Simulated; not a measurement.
Geometry optimisation: input, command and trajectory.

```yaml
crystal:
  lattice:
    - [3.9272591639, 0.0, 0.0]
    - [0.0, 3.9272591639, 0.0]
    - [0.0, 0.0, 16.5207467362]
  atoms:
    - { symbol: Ti, position: [0.4977603563, 0.5001319628, 0.3764236518] }
    - { symbol: Ti, position: [0.0018773831, 0.9988144873, 0.8796221456] }
    - { symbol: Al, position: [0.9916266166, 0.995848454, 0.1186160435] }
    - { symbol: Ti, position: [0.4965518482, 0.4896007101, 0.6167178224] }
    - { symbol: Ti, position: [0.4907359959, 0.5071759738, 0.1311811865] }
    - { symbol: Al, position: [0.4927378901, 0.9921085346, 0.0049913316] }
    - { symbol: Al, position: [0.0150759638, 0.4966770552, 0.4987562254] }
    - { symbol: Al, position: [0.4979073284, 0.9934115576, 0.4988701693] }
    - { symbol: Al, position: [0.0084532441, 0.497212755, 0.0011055199] }
    - { symbol: Al, position: [0.9953306926, 0.5028948044, 0.2508398333] }
    - { symbol: Al, position: [0.5043616857, 0.9955299513, 0.7489332714] }
    - { symbol: Al, position: [0.4989869247, 0.9826922989, 0.2512494599] }
    - { symbol: Ti, position: [0.9991202301, 0.4886467405, 0.7494801485] }
    - { symbol: Al, position: [0.999854154, 0.9972128807, 0.6218281554] }
    - { symbol: Al, position: [0.9982983348, 0.0002996997, 0.3737334633] }
    - { symbol: Al, position: [0.5095449262, 0.4952664113, 0.8774833377] }
  symmetry: { detect: false }
basis:
  ecutwfc: 420
kpoints:
  mp_grid: { grid: [3, 3, 1], shift: [0.0, 0.0, 0.0] }
hamiltonian:
  xc: pbe
scf:
  occupations: { method: gaussian, width: 0.1 }
  lower_state_search: "off"
output:
  forces: true
  stress: true
  eigenvalues: true
relax:
  adjacent_minimum: "off"
  f_tol: 0.04
  max_steps: 50
  cell: { stress_tol: 0.3 }
```

```bash
dft run input.yaml --threads 4 --pin off --max-ram 9216MiB --backend cpu --events-out ev --progress --plain --runs-dir out
```

Method: DFT PBE, scalar-relativistic, plane waves, PAW.

Of 5 frames 5 are shown, positions in Å and forces in eV/Å; the SCF threshold varies from step to step. Steps run on the plane waves of an earlier cell, with a Pulay correction in the pressure. The basis is chosen afresh for the last frame, the zero of the energies, and can be on the way; energy and pressure step there, also at an unchanged geometry.

```xyz
16
Lattice="3.9273 0.0000 0.0000 0.0000 3.9273 0.0000 0.0000 0.0000 16.5207" Properties=species:S:1:pos:R:3:forces:R:3 pbc="T T T" step=1 free_energy_over_end_meV_per_atom=15.18 pressure_GPa=0.50
Ti    1.9548    1.9641    6.2188    0.1390   -0.1740   -0.0830
Ti    0.0074    3.9226   14.5320    0.0780   -0.1270   -0.2360
Al    3.8944    3.9110    1.9596    0.0210    0.2170    0.6020
Ti    1.9501    1.9228   10.1886    0.3060    0.1900   -0.1740
Ti    1.9272    1.9918    2.1672    0.1580   -0.5090    0.6160
Al    1.9351    3.8963    0.0825    0.2250    0.1570   -0.3930
Al    0.0592    1.9506    8.2398   -0.5590   -0.0320   -0.1080
Al    1.9554    3.9014    8.2417    0.2300    0.0780   -0.1010
Al    0.0332    1.9527    0.0183   -0.2610   -0.0100    0.1980
Al    3.9089    1.9750    4.1441    0.0220   -0.2800   -0.0290
Al    1.9808    3.9097   12.3729   -0.1240   -0.1030    0.1370
Al    1.9597    3.8593    4.1508   -0.0970    0.5920   -0.0120
Ti    3.9238    1.9190   12.3820    0.1280    0.1660   -0.3490
Al    3.9267    3.9163   10.2731   -0.0600   -0.1750    0.5160
Al    3.9206    0.0012    6.1744   -0.0020   -0.0290    0.0150
Al    2.0011    1.9450   14.4967   -0.2040    0.0380   -0.6010
16
Lattice="3.9341 -0.0007 -0.0093 -0.0007 3.9133 0.0103 -0.0390 0.0435 16.5456" Properties=species:S:1:pos:R:3:forces:R:3 pbc="T T T" step=2 free_energy_over_end_meV_per_atom=5.07 pressure_GPa=0.77
Ti    1.9578    1.9420    6.2429   -0.0870    0.1720    0.0120
Ti   -0.0414    3.9349   14.4621    0.0030    0.0350    0.4280
Al    3.9268    3.9053    2.1059    0.0140   -0.0900    0.0960
Ti    1.9711    1.9665   10.1323   -0.2590   -0.0600   -0.0220
Ti    1.9648    1.9267    2.3501   -0.0890    0.3180   -0.7330
Al    1.9612    3.8943    0.0634    0.0090    0.0260   -0.0750
Al   -0.0319    1.9581    8.2387    0.1920   -0.0080   -0.0110
Al    1.9441    3.9164    8.2399    0.0090   -0.0320   -0.0460
Al   -0.0018    1.9487    0.0620   -0.0110   -0.0710    0.0270
Al    3.9191    1.9629    4.2312    0.0470   -0.0310    0.0150
Al    1.9333    3.9326   12.3481    0.0800    0.0150    0.0210
Al    1.9495    3.9309    4.2437    0.0310   -0.2570    0.0380
Ti    3.9098    1.9784   12.2401   -0.0900   -0.1140    0.4860
Al    3.9191    3.9114   10.3380    0.0460    0.1340   -0.2370
Al    3.9189   -0.0062    6.2099    0.0160   -0.0090    0.0680
Al    1.9188    1.9807   14.3377    0.0910   -0.0280   -0.0670
16
Lattice="3.9330 -0.0002 -0.0012 -0.0002 3.9332 0.0026 -0.0050 0.0111 16.5647" Properties=species:S:1:pos:R:3:forces:R:3 pbc="T T T" step=3 free_energy_over_end_meV_per_atom=1.04 pressure_GPa=-0.15
Ti    1.9633    1.9594    6.2234    0.0090   -0.0290    0.0330
Ti   -0.0011    3.9219   14.5523   -0.0350    0.0090   -0.2740
Al    3.9321    3.9235    2.1289   -0.0010   -0.0060   -0.1410
Ti    1.9569    1.9603   10.1587    0.0420   -0.0360    0.0700
Ti    1.9643    1.9616    2.2291    0.0180   -0.0720    0.3620
Al    1.9665    3.9106    0.0502    0.0030   -0.0010    0.0080
Al   -0.0052    1.9545    8.2358    0.0080    0.0190    0.0150
Al    1.9662    3.9229    8.2354   -0.0300    0.0140    0.0480
Al    0.0007    1.9402    0.0733    0.0030    0.0590   -0.0330
Al    3.9321    1.9503    4.1962    0.0050    0.0530   -0.0210
Al    1.9638    3.9236   12.3845   -0.0390   -0.0090    0.0580
Al    1.9694    3.9252    4.2000   -0.0300   -0.0160    0.0000
Ti    3.9233    1.9543   12.3502    0.0560    0.0220   -0.1390
Al    3.9267    3.9252   10.3565   -0.0100   -0.0030   -0.0180
Al    3.9304   -0.0097    6.2135    0.0070    0.0010   -0.0480
Al    1.9640    1.9559   14.3801   -0.0060   -0.0050    0.0790
16
Lattice="3.9335 0.0000 -0.0003 0.0000 3.9278 0.0008 -0.0013 0.0034 16.5595" Properties=species:S:1:pos:R:3:forces:R:3 pbc="T T T" step=4 free_energy_over_end_meV_per_atom=0.02 pressure_GPa=0.03
Ti    1.9661    1.9494    6.2316    0.0000    0.0010    0.0100
Ti   -0.0021    3.9145   14.5183    0.0060   -0.0040    0.0060
Al    3.9332    3.9124    2.1055    0.0000   -0.0020   -0.0050
Ti    1.9650    1.9489   10.1572    0.0020    0.0050    0.0340
Ti    1.9665    1.9482    2.2646   -0.0010    0.0040    0.0000
Al    1.9664    3.9103    0.0453    0.0030    0.0050    0.0020
Al   -0.0011    1.9498    8.2395   -0.0020   -0.0020   -0.0120
Al    1.9653    3.9137    8.2401    0.0020   -0.0030   -0.0040
Al    0.0007    1.9475    0.0649   -0.0060   -0.0020   -0.0140
Al    3.9330    1.9491    4.2036    0.0010    0.0000    0.0050
Al    1.9649    3.9134   12.3834    0.0010    0.0000   -0.0180
Al    1.9663    3.9131    4.2089   -0.0010   -0.0030    0.0010
Ti    3.9318    1.9490   12.3232   -0.0030    0.0010   -0.0020
Al    3.9316    3.9131   10.3445    0.0010    0.0000   -0.0050
Al    3.9329   -0.0144    6.2144   -0.0010    0.0000   -0.0040
Al    1.9651    1.9500   14.3748   -0.0020    0.0010    0.0040
16
Lattice="3.9335 0.0000 -0.0003 0.0000 3.9278 0.0008 -0.0013 0.0034 16.5595" Properties=species:S:1:pos:R:3:forces:R:3 pbc="T T T" step=5 free_energy_over_end_meV_per_atom=0.00 pressure_GPa=0.03
Ti    1.9661    1.9494    6.2316    0.0000    0.0010    0.0100
Ti   -0.0021    3.9145   14.5183    0.0060   -0.0040    0.0060
Al    3.9332    3.9124    2.1055    0.0000   -0.0020   -0.0050
Ti    1.9650    1.9489   10.1572    0.0020    0.0050    0.0340
Ti    1.9665    1.9482    2.2646   -0.0010    0.0040    0.0010
Al    1.9664    3.9103    0.0453    0.0030    0.0050    0.0020
Al   -0.0011    1.9498    8.2395   -0.0020   -0.0020   -0.0120
Al    1.9653    3.9137    8.2401    0.0020   -0.0030   -0.0040
Al    0.0007    1.9475    0.0649   -0.0060   -0.0020   -0.0140
Al    3.9330    1.9491    4.2036    0.0010    0.0000    0.0050
Al    1.9649    3.9134   12.3834    0.0010    0.0000   -0.0180
Al    1.9663    3.9131    4.2089   -0.0010   -0.0030    0.0010
Ti    3.9318    1.9490   12.3232   -0.0030    0.0010   -0.0020
Al    3.9316    3.9131   10.3445    0.0010    0.0000   -0.0040
Al    3.9329   -0.0144    6.2144   -0.0010    0.0000   -0.0040
Al    1.9651    1.9500   14.3748   -0.0020    0.0010    0.0040
```

It took 14 s on 4 threads of Arm Neoverse V2, with other jobs on the host, peak memory 0.62 GiB.

The k mesh is coarse.